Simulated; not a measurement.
A 4-atom cell of MgO (P6_3/mmc) from a materials database at its r2SCAN geometry, run in a plane-wave code at 4 levels of theory. Calculated for a static, non-magnetic cell.

The LDA input:
```yaml
crystal:
  lattice:
    - [3.4840780556, 0.0, 0.0]
    - [-1.7420390278, 3.0173001049, 0.0]
    - [0.0, 0.0, 4.1853174871]
  atoms:
    - { symbol: Mg, position: [0.6666666667, 0.3333333333, 0.75] }
    - { symbol: Mg, position: [0.3333333333, 0.6666666667, 0.25] }
    - { symbol: O, position: [0.6666666667, 0.3333333333, 0.25] }
    - { symbol: O, position: [0.3333333333, 0.6666666667, 0.75] }
kpoints:
  mp_grid: { grid: [12, 12, 6] }
  band_path:
    path:
      - [0.0, 0.0, 0.0]
      - [0.5, 0.0, 0.0]
      - [0.3333333333, 0.3333333333, 0.0]
      - [0.0, 0.0, 0.5]
      - [0.5, 0.0, 0.5]
      - [0.3333333333, 0.3333333333, 0.5]
    npoints: 1
hamiltonian:
  xc: lda
scf:
  occupations: { method: fixed }
  n_extra_bands: 5
output:
  forces: true
  stress: true
  eigenvalues: true
```

Main results, then, where recorded, the levels near the gap in eV from the Fermi energy (columns number the bands from 0), one row a point of the path (Γ, M, K, A, L, H):
```
Crystal: 4 atoms, lattice volume = 43.998 Å³
Symmetry: 24 space group operations
Space group: P63/mmc (ITA 194)
```
```
Basis set: ecut = 420 eV, 823 PW (Γ)
k-points: 76 of 864
SCF 1 converged in 6 iterations: F = -4919.800211 eV  dr2 = 2.33e-9
Free energy (F): -4919.800211 eV
Fermi energy:    5.825701 eV
--- Stress (GPa, compression-positive) ---
       -3.878776       0.000000       0.000000
        0.000000      -3.878776       0.000000
        0.000000       0.000000      -4.508814
  P = ⅓ Tr σ = -4.0888 GPa (-40.888 kbar)
```
```tsv
band_12	band_13	band_14	band_15	band_16	band_17	band_18
-1.746	-0.814	-0.814	0.000	3.333	9.229	12.042
-2.360	-2.002	-1.317	-0.532	6.833	8.908	9.662
-2.220	-1.837	-1.837	-0.906	7.134	8.809	10.625
-1.301	-1.301	-1.301	-1.301	6.336	6.336	12.649
-1.553	-1.553	-0.833	-0.833	7.155	7.155	11.756
-2.516	-2.516	-0.389	-0.389	7.979	7.979	10.678
```

With LDA the gap is 3.33 eV and direct, at Γ.

r2SCANh. Against the first input these blocks differ (the band path and keys that only write files left aside):
```yaml
kpoints:
  mp_grid: { grid: [6, 6, 4] }
hamiltonian:
  xc: r2scanh
```

```
Basis set: ecut = 500 eV, 1131 PW (Γ)
k-points: 21 of 144
SCF 1 stopped early in 3 iterations: F = -4996.422531 eV  dr2 = 3.67e-4
SCF 2 converged in 6 iterations: F = -4995.950851 eV  dr2 = 1.02e-8
hybrid outer 1: dexx = +2.346e-4 eV, tail = 1.19e-6 eV
SCF 3 converged in 2 iterations: F = -4995.950851 eV  dr2 = 1.61e-9
hybrid outer 2: dexx = +1.838e-9 eV, tail = 4.00e-9 eV, Δε = 2.15e-4 eV
Free energy (F): -4995.950851 eV
Fermi energy:    5.199551 eV
--- Stress (GPa, compression-positive) ---
       -0.986737       0.000000       0.000000
        0.000000      -0.986737       0.000000
        0.000000       0.000000      -1.162211
  P = ⅓ Tr σ = -1.0452 GPa (-10.452 kbar)
```
```tsv
band_12	band_13	band_14	band_15	band_16	band_17	band_18
-1.810	-0.849	-0.849	0.000	4.916	11.324	14.146
-2.433	-2.013	-1.339	-0.554	8.544	10.979	11.503
-2.233	-1.883	-1.883	-0.937	8.845	10.621	12.890
-1.350	-1.350	-1.350	-1.350	8.020	8.020	14.812
-1.597	-1.597	-0.854	-0.854	8.909	8.909	14.051
-2.551	-2.551	-0.412	-0.412	9.743	9.743	12.770
```

r2SCANh gives a direct gap of 4.92 eV at Γ. The mean pressure is -1.0 GPa (compression positive), so r2SCANh would shrink the cell's volume. The stress of a hybrid is loosely converged here.

HSE06. Against the first input these blocks differ (the band path and keys that only write files left aside):
```yaml
kpoints:
  mp_grid: { grid: [6, 6, 4] }
hamiltonian:
  xc: hse06
```

```
Basis set: ecut = 420 eV, 823 PW (Γ)
k-points: 21 of 144
SCF 1 stopped early in 2 iterations: F = -4988.120001 eV  dr2 = 6.88e-5
Exchange kernel: α = 0.2500, screened, ω = 0.2079 Å⁻¹, Wigner–Seitz truncation, v(0) = 1043.1507 eV·Å³, q-mesh 6×6×4
SCF 2 stopped early in 6 iterations: F = -4988.500381 eV  dr2 = 1.61e-6
hybrid outer 1: dexx = +7.323e-3 eV, tail = 7.07e-5 eV
SCF 3 converged in 4 iterations: F = -4988.500293 eV  dr2 = 8.57e-10
hybrid outer 2: dexx = +3.154e-7 eV, tail = 2.35e-8 eV, Δε = 1.70e-3 eV
Free energy (F): -4988.500293 eV
Fermi energy:    4.987558 eV
--- Stress (GPa, compression-positive) ---
       -0.024818       0.000000       0.000000
        0.000000      -0.024818       0.000000
        0.000000       0.000000      -0.111935
  P = ⅓ Tr σ = -0.0539 GPa (-0.539 kbar)
```
```tsv
band_12	band_13	band_14	band_15	band_16	band_17	band_18
-1.858	-0.851	-0.851	0.000	5.046	11.338	14.279
-2.499	-2.076	-1.382	-0.561	8.704	11.031	11.596
-2.306	-1.945	-1.945	-0.953	9.023	10.695	12.922
-1.377	-1.377	-1.377	-1.377	8.178	8.178	14.832
-1.637	-1.637	-0.864	-0.864	9.039	9.039	14.131
-2.606	-2.606	-0.414	-0.414	9.904	9.904	12.819
```

With HSE06 the gap is 5.05 eV and direct, at Γ. The mean stress, -0.1 GPa, is small, and the program warns that its thresholds are loose for a hybrid's stress.

PBE0. Against the first input these blocks differ (the band path and keys that only write files left aside):
```yaml
kpoints:
  mp_grid: { grid: [6, 6, 4] }
hamiltonian:
  xc: pbe0
```

```
Basis set: ecut = 420 eV, 823 PW (Γ)
k-points: 21 of 144
SCF 1 stopped early in 2 iterations: F = -4988.119735 eV  dr2 = 6.92e-5
SCF 2 stopped early in 6 iterations: F = -4988.997744 eV  dr2 = 3.45e-6
hybrid outer 1: dexx = +9.445e-3 eV, tail = 9.85e-5 eV
SCF 3 converged in 4 iterations: F = -4988.997755 eV  dr2 = 1.13e-9
hybrid outer 2: dexx = +6.546e-7 eV, tail = 3.66e-8 eV, Δε = 2.45e-3 eV
Free energy (F): -4988.997755 eV
Fermi energy:    4.591025 eV
--- Stress (GPa, compression-positive) ---
       -0.006491       0.000000       0.000000
        0.000000      -0.006491       0.000000
        0.000000       0.000000      -0.058812
  P = ⅓ Tr σ = -0.0239 GPa (-0.239 kbar)
```
```tsv
band_12	band_13	band_14	band_15	band_16	band_17	band_18
-1.871	-0.852	-0.852	0.000	5.760	12.097	15.035
-2.516	-2.094	-1.396	-0.567	9.447	11.801	12.341
-2.324	-1.961	-1.961	-0.965	9.767	11.436	13.703
-1.386	-1.386	-1.386	-1.386	8.922	8.922	15.605
-1.650	-1.650	-0.876	-0.876	9.780	9.780	14.909
-2.634	-2.634	-0.421	-0.421	10.650	10.650	13.591
```

With PBE0 the gap is 5.76 eV and direct, at Γ. The mean stress, 0.0 GPa, is small, and the program warns that its thresholds are loose for a hybrid's stress.

The hybrids run on coarser meshes, which limits their stresses and small splittings of levels.

Totals of different functionals can't be compared.

The meshes of the hybrids are coarse, so their gaps aren't converged to the digits shown.

Wall-clock times with 4 atoms in the input: LDA single point, 2.1 s; PBE band structure, 3.2 s; PBE relaxation, 11 s; r2SCAN relaxation, 19 s; HSE06 single point, 31 s; PBE0 single point, 31 s; r2SCANh single point, 45 s. They ran on 2 threads of Arm Neoverse V1. Launch command: `dft run input.yaml --threads 2 --pin off --max-ram 2211MiB --backend cpu --events-out ev --progress --plain --runs-dir out`. Each time covers all that its run computed. The hosts were shared with other jobs. The program was a development build.
